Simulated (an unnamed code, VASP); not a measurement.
Cu: VASP beside the unnamed code

```xyz
6
Lattice="2.5341 0.0000 0.0000 -1.2670 2.1946 0.0000 0.0000 0.0000 22.2814" Properties=species:S:1:pos:R:3 pbc="T T T"
Cu    0.0000    1.4631    6.0000
Cu    1.2670    0.7315    8.0563
Cu    0.0000    1.4631   10.1126
Cu    1.2670    0.7315   12.1732
Cu    0.0000    1.4631   14.2145
Cu    1.2670    0.7315   16.2675
```

The slab is cut from a database's or a generator's crystal, which needn't be the stable form of the element.

Alike in both runs: functional PBEsol; k mesh 8 × 8 × 1; occupations fermi-dirac, width 0.05 eV; no spin polarisation.

The unnamed code relaxed the structure, and its values are those at the end. VASP's run is a single point on that final structure, the one shown.

|  | VASP | unnamed code |
| --- | --- | --- |
| version | VASP 6.6.1 | unnamed code |
| potentials or method | VASP PAW PBE potentials, release 64 (Cu) | plane waves, PAW |
| plane-wave cutoff (eV) | 520 | 450 |
| valence electrons in the cell | 66 | 114 |

```csv
,VASP,unnamed code,unnamed code less VASP
rms of the force components (eV/Å),0.020,0.020,-0.0003
```

The two sets of potentials don't hold the same shells in valence. The unnamed code warned: «vacuum_density_over_bound».

Caveats: the PAW data sets were made with another functional, which shifts forces and pressure a little (VASP).
